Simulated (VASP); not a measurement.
W7S16 (a cell with a defect), 23 atoms in the cell. The cell holds a defect, 23 atoms: a = 6.306 Å, b = 6.306 Å, c = 12.323 Å, α = 90.00°, β = 90.00°, γ = 120.00°.  The cell isn't the ideal one: atoms moved at random, drawn with an rms of 0.05 Å.

| Property | Result |
| --- | --- |
| Program | VASP 6.6.1 |
| Task | relaxation of the atoms |
| Functional | PBEsol |
| Potentials or basis | VASP PAW PBE potentials, release 64 (W_sv, S) |
| Cutoff | 350 eV |
| k mesh | 3 × 3 × 2 |
| Occupations | gaussian, width 0.03 eV |
| Spin | collinear spin, ferromagnetic start |
| Starting moments | [0.0, 0.0, 0.0, 0.0, 0.0, 0.0, 0.0, 0.0, 0.0, 0.0, 0.0, 0.33, 0.33, 0.33, 0.0, 0.0, 0.0, 0.0, 0.0, 0.33, 0.33, 0.33, 0.0] μB |
| Fixed moment | 2 μB |
| Dq | 0 |
| Further INCAR settings | LREAL = Auto; ALGO = Normal; EDIFF = 1e-05; ISYM = 0; IBRION = 2; EDIFFG = -0.03; NSW = 60 |

Potentials or basis: VASP PAW PBE potentials, release 64 (W_sv, S).

Launch:

```console
$ cat potpaw_PBE.64/W_sv/POTCAR potpaw_PBE.64/S/POTCAR > POTCAR
$ mpirun -np 4 vasp_std > vasp.out
```

Hardware: 4 MPI ranks on Intel(R) Xeon(R) Platinum 8559C (Emerald Rapids), on a shared host.

Q: How long does it take, and how much memory?

A: It took 46 min on 4 MPI ranks on Intel(R) Xeon(R) Platinum 8559C (Emerald Rapids), with other jobs on the host, peak memory 0.7 GiB a rank. Counts: scf iterations 96, k points 10, ion steps 16.
